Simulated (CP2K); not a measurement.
Crystal: SnS2.

```xyz
6
Lattice="3.6758 0.0000 0.0000 -1.8379 3.1834 0.0000 0.0000 0.0000 12.3389" Properties=species:S:1:pos:R:3 pbc="T T T"
Sn    1.8379    1.0611    1.5425
Sn    0.0000    2.1223    7.7120
S     0.0000    0.0000    6.2508
S     0.0000    0.0000    0.0813
S     0.0000    2.1223    3.0034
S     1.8379    1.0611    9.1728
```

Measurements of this composition are mostly on another form, of space group No. 164.

Program: CP2K 2026.2. Alike in all runs: task band structure; no spin polarisation; cell as given; k mesh 8 × 8 × 3.

Order these runs on this cell by their band gap on the k mesh, lowest first.
A. level LDA; potentials or basis GTH_POTENTIALS Sn GTH-PADE-q4, S GTH-PADE-q6; TZVP-MOLOPT-PBE-GTH basis; smearing fermi-dirac 0.1 eV; EPS_DEFAULT 1.0E-9; NGRIDS 4; points a segment of the path (NPOINTS) 10; bands added on the path 6; CUTOFF of the grids 450 Ry
B. level TB-mBJ; potentials or basis POTENTIAL_UZH Sn GTH-PBE-q4, S GTH-PBE-q6; TZVP-MOLOPT-PBE-GTH basis; smearing fermi-dirac 0.0259 eV; EPS_DEFAULT 1.0E-9; NGRIDS 5; points a segment of the path (NPOINTS) 6; bands added on the path 6; CUTOFF of the grids 675 Ry
C. level r2SCAN; potentials or basis POTENTIAL_UZH Sn GTH-SCAN-q4, S GTH-SCAN-q6; TZVP-MOLOPT-SCAN-GTH basis; smearing fermi-dirac 0.05 eV; EPS_DEFAULT 1.0E-10; NGRIDS 5; points a segment of the path (NPOINTS) 6; bands added on the path 4; CUTOFF of the grids 675 Ry

A (1.18 eV), C (1.62 eV), B (1.81 eV).

Caveats: spin-orbit coupling is left out, which moves the levels of the heavy elements; the basis of atomic orbitals isn't converged, which shifts pressures, moduli and gaps; this is a model potential without an energy functional, so only levels have meaning (some runs).

Wall-clock times with 6 atoms in the input: LDA band structure, 22 s; r2SCAN band structure, 63 s; TB-mBJ band structure, 2 min. They ran on 3 MPI ranks of Intel Xeon Platinum 8375C (Ice Lake). Launch command: `OMP_NUM_THREADS=1 mpirun -n 3 cp2k.psmp -i sns2_bands.inp -o sns2_bands.out`. Each time covers all that its run computed. The hosts were shared with other jobs.
